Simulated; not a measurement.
## Migration of F in AlGaN2

These are results of DFT PBE, scalar-relativistic, plane waves, PAW, not measurements. Settings: 420 eV cutoff, 3×3×3 k-mesh, Gaussian smearing of 0.02 eV, no spin polarisation.

Host crystal, relaxed:

```
Al Ga N
1.0
     3.16827    0.00000    0.00000
     0.00000    3.16827    0.00000
     0.00000    0.00000    4.46314
Al Ga N
1 1 2
Direct
  0.50000 0.50000 0.50000
  0.00000 0.00000 0.00000
  0.50000 0.00000 0.73827
  0.00000 0.50000 0.26173
```

In a supercell of 16 host sites with charge -1, interstitial F hops to an equivalent place, moving 3.14 Å between the relaxed ends. Climbing-image nudged elastic band at fixed cell with images 0 (start) to 6 (end), the path measured over all atoms, converged to 0.05 eV/Å; the order of the saddle wasn't checked, and the small cell leaves errors of about a tenth of an eV.

Supercell rows in host cell vectors: 1 1 1; 1 -1 -1; -1 1 -1. F was set at (0.500, 0.500, 0.000) of the host cell.

At the relaxed start F has 1 Al at 1.88 Å, 2 N at 2.08 Å, 1 N at 2.15 Å, 1 N at 2.16 Å, 2 Ga at 2.25 Å, 2 Ga at 2.26 Å, 1 Al at 2.36 Å.

(1) What barrier does the band give, and what surrounds the atom at the top?

Answers

(1) 0.01 eV at image 5, where F has 1 Al at 1.83 Å, 2 N at 2.07 Å, 2 Ga at 2.09 Å, 1 N at 2.11 Å, 1 N at 2.28 Å. An image lies below the start, so the start isn't the lowest place along this path.

Cost: 1 run of about 18 core-minutes, on Arm Neoverse V2 (shared hosts).